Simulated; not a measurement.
A plane-wave DFT run (scalar-relativistic PAW potentials unless the input names others): input and command.

```yaml
crystal:
  lattice:
    - [4.3203828003, 0.0, 0.0]
    - [-2.1601914001, 3.7415612592, 0.0]
    - [0.0, 0.0, 9.665352633]
  atoms:
    - { symbol: Hg, position: [0.7548480492, 0.0, 0.6666666667] }
    - { symbol: Hg, position: [0.0, 0.7548480492, 0.3333333333] }
    - { symbol: Hg, position: [0.2451519508, 0.2451519508, 0.0] }
    - { symbol: S, position: [0.4636442652, 0.0, 0.1666666667] }
    - { symbol: S, position: [0.0, 0.4636442652, 0.8333333333] }
    - { symbol: S, position: [0.5363557348, 0.5363557348, 0.5] }
basis:
  ecutwfc: 500
kpoints:
  mp_grid: { grid: [12, 12, 4] }
hamiltonian:
  xc: r2scan
scf:
  occupations: { method: gaussian, width: 0.02 }
  mixing: { preconditioner: kerker }
  convergence: { dr2_threshold: 1.0e-09 }
output:
  forces: true
  eigenvalues: true
  stress: true
```

```bash
dft run input.yaml --threads 1 --pin off --max-ram 2560MiB --backend cpu --events-out ev --progress --plain --runs-dir out
```

Abridged log:
```
Warning: output.stress: scf.convergence.dr2_threshold = 1e-9 eV is looser than the 6e-10 eV advised for a printed stress (1e-10 eV for each atom of the cell: 6). ...
Pseudopotentials: kind: paw
Pseudopotential: Hg, paw, valence charge 20, recommended cutoff 500 eV (meta_gga)
Pseudopotential: S, paw, valence charge 6, recommended cutoff 500 eV (meta_gga)
Functional definition: r2SCAN
Crystal: 6 atoms, lattice volume = 156.240 Å³
Basis set: ecut = 500 eV, 3965 PW (Γ), exchange–correlation on 128×128×288 points (64 copies of the dense FFT grid, shifted against one another)
Bands: 47, of which v1, the nominal top of the filled ones, is band 39 counted from 1 (38 counted from 0)
Symmetry: 6 space group operations
Space group: P3221 (ITA 154), of the structure as read, at distance tolerance 5.4e-5 Å
k-points: 69 of 576 (time reversal used)
Initial density: superposition of atomic densities (neutral atoms: chi_scale 0, normalization atom), corrected by the library's trained network
Initial wavefunctions: pseudopotential atomic-orbital guess
Functional: x = r2scan, c = r2scan; τ floored in thin density (d = 2e-4 eV/Å³)
SCF iter   1: F=—  HF=-44202.336276 eV  |F-HF|=—  |Δ(HF+E_count)|=         —  Δρ=7.36e-3  dr2=5.44e-2  dr2_τ=8.55e-2  ethr=1.77e-3  ⟨swp⟩=6.7  Hψ=13419  notcnv=0  defer=2
SCF iter   2: F=—  HF=-44202.346420 eV  |F-HF|=—  |Δ(HF+E_count)|=   1.01e-2  Δρ=3.85e-3  dr2=1.15e-2  dr2_τ=2.07e-3  ethr=6.97e-5  ⟨swp⟩=3.6  Hψ=6089  notcnv=0  defer=225
SCF iter   3: F=—  HF=-44202.347171 eV  |F-HF|=—  |Δ(HF+E_count)|=   7.51e-4  Δρ=9.43e-4  dr2=1.06e-3  dr2_τ=3.61e-5  ethr=1.48e-5  ⟨swp⟩=2.0  Hψ=5001  notcnv=0  defer=156
automatic band count: iteration 3 solves 46 bands in place of 47: the levels show a gap, and the empty bands left out lie too high to hold charge; the band table lists the bands solved (type scf.n_extra_bands for more)
SCF iter   4: F=—  HF=-44202.347369 eV  |F-HF|=—  |Δ(HF+E_count)|=   1.98e-4  Δρ=1.91e-4  dr2=6.94e-5  dr2_τ=9.43e-6  ethr=1.36e-6  ⟨swp⟩=2.0  Hψ=4577  notcnv=0  defer=156
SCF iter   5: F=—  HF=-44202.347398 eV  |F-HF|=—  |Δ(HF+E_count)|=   2.96e-5  Δρ=6.30e-5  dr2=8.17e-6  dr2_τ=3.95e-7  ethr=8.89e-8  ⟨swp⟩=2.7  Hψ=4880  notcnv=0  defer=156
SCF iter   6: F=—  HF=-44202.347404 eV  |F-HF|=—  |Δ(HF+E_count)|=   5.74e-6  Δρ=1.52e-5  dr2=5.53e-7  dr2_τ=1.70e-8  ethr=1.05e-8  ⟨swp⟩=2.0  Hψ=4860  notcnv=0  defer=156
SCF iter   7: F=—  HF=-44202.347614 eV  |F-HF|=—  |Δ(HF+E_count)|=   2.10e-4  Δρ=4.48e-6  dr2=4.85e-8  dr2_τ=1.66e-9  ethr=7.10e-10  ⟨swp⟩=2.0  Hψ=3945  notcnv=0  defer=156
SCF iter   8: F=—  HF=-44202.347614 eV  |F-HF|=—  |Δ(HF+E_count)|=   2.27e-8  Δρ=1.28e-6  dr2=3.14e-9  dr2_τ=1.03e-10  ethr=6.22e-11  ⟨swp⟩=2.9  Hψ=4873  notcnv=0  defer=156
SCF iter   9: F=-44202.347614 eV  HF=-44202.347614 eV  |F-HF|=6.55e-11  |Δ(HF+E_count)|=   2.38e-9  Δρ=2.99e-7  dr2=2.15e-10  dr2_τ=7.19e-12  ethr=1.28e-12  ⟨swp⟩=8.6  Hψ=12315  notcnv=0
SCF 1 converged in 9 iterations: F = -44202.347614 eV  dr2 = 2.15e-10
SCF converged after 9 iterations
Free energy (F): -44202.347614 eV
Harris-Foulkes:  -44202.347614 eV  (|F-HF|=6.55e-11)
Internal energy: -44202.347614 eV  (E = F + TS)
E sigma→0 (E₀):  -44202.347614 eV
Fermi energy:    8.052519 eV
--- Forces (eV/Å), atoms counted from 1 ---
  atom   1  Hg    -0.00894002     0.00000000     0.00000000
  atom   2  Hg     0.00447001    -0.00774229     0.00000000
  atom   3  Hg     0.00447001     0.00774229     0.00000000
  atom   4  S     -0.00243378     0.00000000     0.00000000
  atom   5  S      0.00121689    -0.00210772     0.00000000
  atom   6  S      0.00121689     0.00210772     0.00000000
--- Stress (GPa, compression-positive) ---
       -0.399042       0.000000       0.000000
        0.000000      -0.399042       0.000000
        0.000000       0.000000      -0.299202
  P = ⅓ Tr σ = -0.3658 GPa (-3.658 kbar)
```

Apart from outputs, empty bands and the relaxation, which only the reference makes, the input differs from a reference run on usual settings in scf.mixing.preconditioner: not typed → "kerker"; scf.convergence.dr2_threshold: not typed → 1e-09. The reference, at the same geometry, ended its own course with pressure -0.37 GPa, largest force 0.009 eV/Å, gap on the mesh 2.02 eV. This run converged in 9 SCF iterations with an energy at zero smearing within 0.01 meV/atom of the reference's, pressure -0.37 GPa, largest force 0.009 eV/Å, gap on the mesh 2.02 eV.

Time: 48 s on 1 thread of Intel(R) Xeon(R) Platinum 8488C (Sapphire Rapids), with other jobs on the host, peak memory 0.92 GiB.